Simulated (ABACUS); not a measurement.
Crystal: HgF2.

```
Hg F
1.0
     3.91737    0.00000    0.00000
     1.95869    3.39254    0.00000
     1.95869    1.13085    3.19852
Hg F
1 2
Direct
  0.00000 0.00000 0.00000
  0.75000 0.75000 0.75000
  0.25000 0.25000 0.25000
```

| Property | Result |
| --- | --- |
| Program | ABACUS 3.10.1 |
| Task | relaxation of cell and atoms |
| Functional | PBE |
| Potentials or basis | PseudoDojo NC SR 0.5 PBE standard |
| Cutoff | 1143 eV |
| Density cutoff | 4572 eV |
| Basis | plane waves |
| k mesh | 6 × 6 × 6 |
| Occupations | fermi-dirac, width 0.05 eV |
| Spin | no spin polarisation |

At the start: pressure 5.1 GPa; volume 14.17 Å³/atom.

Question: Where does the relaxation end?

Answer: Over 3 steps the energy falls by 11.3 meV/atom and the volume is 14.92 Å³/atom (+5.3 %); space group Fm-3m (No. 225, to 0.05 Å).

The path:
```tsv
step	energy change (eV)	largest force (eV/Å)	pressure (GPa)	volume (Å³)
1	0.0000	0.0000	5.09	42.51
2	-0.0311	0.0000	-1.28	45.44
3	-0.0339	0.0000	-0.03	44.75
```

Final structure:
```yaml
crystal:
  lattice:
    - [3.98500, 0.00000, 0.00000]
    - [1.99250, 3.45111, 0.00000]
    - [1.99250, 1.15037, 3.25374]
  atoms:
    - { symbol: Hg, position: [0.00000, 0.00000, 0.00000] }
    - { symbol: F, position: [0.75000, 0.75000, 0.75000] }
    - { symbol: F, position: [0.25000, 0.25000, 0.25000] }
```

Caveat: the shape was held while the volume relaxed.

The PBE cell relaxation behind this (3 atoms in its input) took 24 s on 4 MPI ranks of Intel Xeon Platinum 8259CL (Skylake/Cascade Lake). The host was shared with other jobs, which can slow a run.
